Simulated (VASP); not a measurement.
Something may be wrong with this VASP 6.6.1 calculation of BaBi3.

The input run.py:

```python
from ase.calculators.vasp import Vasp
from ase.eos import EquationOfState
from ase.io import Trajectory
from ase.io import read
from ase.units import GPa

atoms = read('POSCAR')
calc = Vasp(
    directory='calc',
    xc='pbesol',
    pp='PBE',
    setups='minimal',
    prec='Accurate',
    encut=500,
    ediff=1e-06,
    ismear=-1,
    sigma=0.1,
    lreal=False,
    lasph=True,
    nelm=70,
    algo='Normal',
    isif=2,
    lwave=False,
    lcharg=False,
    lorbit=11,
    lsorbit=True,
    gga_compat=False,
    kpts=[4, 4, 4],
    gamma=True,
    nbands=12,
)
atoms.calc = calc
cell = atoms.cell.copy()
volumes, energies = [], []
traj = Trajectory('eos.traj', 'w')
for x in [0.94, 0.96, 0.98, 1.0, 1.02, 1.04, 1.06]:
    atoms.set_cell(cell * x ** (1 / 3), scale_atoms=True)
    volumes.append(atoms.get_volume())
    energies.append(atoms.get_potential_energy())
    traj.write(atoms)
    print(f'{x:5.2f} {volumes[-1]:12.5f} {energies[-1]:14.6f}')

v0, e0, B = EquationOfState(volumes, energies, eos='birchmurnaghan').fit()
print(f'V0 = {v0:.4f} A^3, E0 = {e0:.6f} eV, B = {B / GPa:.2f} GPa')
```

The input POSCAR:

```
BaBi3
1.0
    5.1524315200      0.0000000000      0.0000000000
    0.0000000000      5.1524315200      0.0000000000
    0.0000000000      0.0000000000      5.1524315200
Bi Ba
3 1
Direct
    0.5000000000      0.5000000000      0.0000000000
    0.5000000000      0.0000000000      0.5000000000
    0.0000000000      0.5000000000      0.5000000000
    0.0000000000      0.0000000000      0.0000000000
```

Potentials or basis: VASP PAW PBE potentials, release 64 (Bi, Ba_sv).

Run with:

```bash
$ python run.py
```

Output:

```text
Traceback (most recent call last):
  ...
ase.calculators.calculator.CalculationFailed: vasp in <dir> returned an error: 1 stderr is in vasp.out
```

OUTCAR:

```text
ENCUT = 500.000000
   EDIFF = 1.00e-06
[... 141 lines left out ...]
 -0.250000  0.500000  0.250000      6.000000
  0.500000  0.500000  0.250000      6.000000
  0.500000  0.500000  0.500000      1.000000
```

Among its messages:

```text
The number of bands is not sufficient to hold all electrons. I am sorry, but this calculation does not make sense. If you want to calculate only selected states, you need to set either EFERMI or EREF. EREF specifies around which energy states are supposed to be calculated. I found NBANDS = 12, NELECT = 25. ---->  I REFUSE TO CONTINUE WITH THIS SICK JOB ... BYE!!! <----
```

Question: Diagnose the run.

Answer: The input was rejected before any iteration. The input holds a flaw that was put in on purpose: too few bands (NBANDS = 12).

Cost: the PBEsol equation of state with spin-orbit coupling behind this (4 atoms in its input) lasted 2.1 s of wall time on one MPI rank of Intel Xeon 6975P-C (Granite Rapids). The host was shared, so the time is rough.
